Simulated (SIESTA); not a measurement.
The system is AgAu.

```
Au Ag
1.0
     2.93517    0.00000    0.00000
    -1.46758    2.54193    0.00000
     0.00000    0.00000    4.69691
Au Ag
1 1
Direct
  0.66667 0.33333 0.00000
  0.00000 0.00000 0.50000
```

The cell comes from a database or a generator and needn't be the stable form of this composition.

Base run:

| Item | Value |
| --- | --- |
| Program | SIESTA 5.4.2 |
| Functional | PBEsol |
| Potentials or basis | PseudoDojo 0.4 standard (PBEsol files) |
| Basis | SZP (energy shift 0.003 Ry) |
| Grid cutoff | 800 Ry |
| Energy shift | 0.003 Ry |
| k mesh | 10 × 10 × 6 |
| Occupations | fermi-dirac, width 0.05 eV |
| Spin | no spin polarisation |

Its results: band gap on the k mesh none (metal or under the smearing width); pressure -6.9 GPa.

After a change of settings the same cell gave: band gap on the k mesh none (metal or under the smearing width); pressure -8.0 GPa. Which change was it?
A. basis from SZP (energy shift 0.003 Ry) to TZDP (energy shift 0.003 Ry; two zetas on semicore shells)
B. basis from SZP (energy shift 0.003 Ry) to TZP (energy shift 0.003 Ry; two zetas on semicore shells)
C. basis from SZP (energy shift 0.003 Ry) to DZP (energy shift 0.003 Ry; two zetas on semicore shells)
D. basis from SZP (energy shift 0.003 Ry) to DZ (energy shift 0.003 Ry; two zetas on semicore shells)

D.

Caveats: short orbitals over semicore shells can move pressures by several GPa; spin-orbit coupling is left out, which moves the levels of the heavy elements; the basis of atomic orbitals isn't converged, which shifts pressures, moduli and gaps; the basis has no polarisation orbitals (some runs).

Timing: 6 timed runs behind this (PBEsol band structure; inputs of 2 atoms) needed 8.6 to 64 s of wall time each (median 26 s), on one thread of Arm Neoverse V2. Launch command of the longest: `siesta < AgAu.fdf > AgAu.out 2>&1`. The hosts were shared with other jobs, which can slow a run.
